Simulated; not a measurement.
This script for the DFT code, driven from Python starts 4 runs on Ca3BiN, space group Pm-3m. What input does the engine get in each?

Script `ecut.py`:
```python
"""Convergence of Ca3BiN with the plane-wave cutoff."""

import csv
import warnings

import dft as az


def main() -> None:
    warnings.simplefilter("ignore", az.DeckWarning)

    structure = (
        az.Lattice.of((4.8884, 0.0, 0.0), (0.0, 4.8884, 0.0), (0.0, 0.0, 4.8884))
        .atom("Ca", (0.0, 0.5, 0.5))
        .atom("Ca", (0.5, 0.0, 0.5))
        .atom("Ca", (0.5, 0.5, 0.0))
        .atom("Bi", (0.0, 0.0, 0.0))
        .atom("N", (0.5, 0.5, 0.5))
    )

    calculation = (
        structure.calculation()
        .functional("pbesol")
        .kpoints(3, 3, 3)
        .occupations("fermi_dirac", width=0.2)  # smearing steadies the SCF of a metal
        .scf(max_iterations=60)
        .stress()  # positive in compression
    )

    rows = []
    for value in [250, 325, 400, 475]:
        summary = calculation.basis(value).run(threads=1, pin="off").report
        rows.append((value, summary["free_energy_ev"] / len(summary["lattice"]["sites"]), summary["n_iterations"], sum(summary["stress_gpa"][i][i] for i in range(3)) / 3, summary["n_pw"]))

    with open("ecut.csv", "w", newline="") as handle:
        writer = csv.writer(handle)
        writer.writerow(["cutoff (eV)", "F/atom (eV)", "iterations", "P (GPa)", "plane waves"])
        writer.writerows([round(v, 5) if isinstance(v, float) else v for v in row] for row in rows)

    # the last row is the reference
    for row in rows[:-1]:
        shift = 1000 * (row[1] - rows[-1][1])
        print(f"{row[0]}: {shift:+.2f} meV/atom" + ("  (within 1 meV)" if abs(shift) < 1 else ""))


if __name__ == "__main__":
    main()
```

Run 1:
```yaml
crystal:
  lattice:
    - [4.8884, 0.0, 0.0]
    - [0.0, 4.8884, 0.0]
    - [0.0, 0.0, 4.8884]
  atoms:
    - { symbol: Ca, position: [0.0, 0.5, 0.5] }
    - { symbol: Ca, position: [0.5, 0.0, 0.5] }
    - { symbol: Ca, position: [0.5, 0.5, 0.0] }
    - { symbol: Bi, position: [0.0, 0.0, 0.0] }
    - { symbol: "N", position: [0.5, 0.5, 0.5] }
basis:
  ecutwfc: 250.0
kpoints:
  mp_grid:
    grid: [3, 3, 3]
hamiltonian:
  xc: pbesol
scf:
  max_iter: 60
  occupations:
    method: fermi_dirac
    width: 0.2
output:
  stress: true
```

Run 2, against run 1:
```diff
-  ecutwfc: 250.0
+  ecutwfc: 325.0
```

Run 3, against run 1:
```diff
-  ecutwfc: 250.0
+  ecutwfc: 400.0
```

Run 4, against run 1:
```diff
-  ecutwfc: 250.0
+  ecutwfc: 475.0
```

```console
$ python ecut.py
250: +532.99 meV/atom
325: +33.41 meV/atom
400: +2.41 meV/atom
```

What to keep in mind:
- Energy and stress may still move on a finer k-point mesh.
- The smearing is wide enough that free energy and stress hold a thermal part of the electrons.
- Pressure is positive in compression.
- Spin-orbit coupling, which matters for elements this heavy, is left out.
- The starting cell is as deposited in a crystallographic database; the results hold for this polymorph, which needn't be the stable one.
- Shifts are counted from the last row, which is itself no proven limit.
- The script silences the warnings on its input, which a real study should read.
- Timing: 5.8 s on 1 thread of Arm Neoverse V2 (shared host), peak memory 0.41 GiB.
